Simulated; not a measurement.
Single points with r2SCAN, PAW, spin-restricted, at the geometries given.

**Question.** Which of them gave these results: gap on the mesh 2.58 eV, pressure 0.2 GPa, largest force 0.04 eV/Å, largest positive Bader charge +1.57 e?
A.
SrLi2GeS4 (500 eV, 6×6×6 mesh on the cell that ran, as a rule the primitive one, fermi-dirac 0.1 eV)
```cif
data_structure
_symmetry_space_group_name_H-M 'I-42m'
_symmetry_Int_Tables_number 121
_cell_length_a 6.5664
_cell_length_b 6.5664
_cell_length_c 7.7799
_cell_angle_alpha 90.000
_cell_angle_beta 90.000
_cell_angle_gamma 90.000
_cell_volume 335.45
loop_
_atom_site_label
_atom_site_type_symbol
_atom_site_symmetry_multiplicity
_atom_site_Wyckoff_symbol
_atom_site_fract_x
_atom_site_fract_y
_atom_site_fract_z
_atom_site_occupancy
Ge1 Ge 2 b 0.00000 0.00000 0.50000 1
S1 S 8 i 0.19565 0.80435 0.33770 1
Sr1 Sr 2 a 0.00000 0.00000 0.00000 1
Li1 Li 4 d 0.00000 0.50000 0.25000 1
```
B.
ScCuO2 (500 eV, 9×9×3 mesh on the cell that ran, as a rule the primitive one, methfessel-paxton 0.0382 eV)
```
Cu Sc O
1.0
     3.26783    0.00000    0.00000
    -1.63392    2.83003    0.00000
     0.00000    0.00000   11.53644
Cu Sc O
2 2 4
Direct
  0.33330 0.66670 0.25000
  0.66660 0.33330 0.75000
  0.00000 0.00000 0.00000
  0.00000 0.00000 0.50000
  0.33330 0.66670 0.08984
  0.66660 0.33330 0.58984
  0.33330 0.66670 0.41016
  0.66670 0.33340 0.91016
```
C.
GaSb (500 eV, 10×10×10 mesh on the cell that ran, as a rule the primitive one, fermi-dirac 0.1 eV)
```
Ga Sb
1.0
     0.00000    3.07763    3.07763
     3.07763    0.00000    3.07763
     3.07763    3.07763    0.00000
Ga Sb
1 1
Direct
  0.00000 0.00000 0.00000
  0.25000 0.25000 0.25000
```

**Answer.** A. The others gave GaSb: gap 0.33 eV, -0.6 GPa; ScCuO2: gap 2.59 eV, -6.8 GPa.

Origins: GaSb, a database entry at a rescaled volume; SrLi2GeS4, a database entry at a rescaled volume; ScCuO2, a database entry at a rescaled volume. Caveats for one or more cells: no spin-orbit coupling, which can shift this gap by tenths of an eV.

Timing: 3 timed runs behind this (inputs of 2 to 8 atoms) took 30 s to 2.7 min of wall time each, on one thread (processor not recorded). The program was a development build.
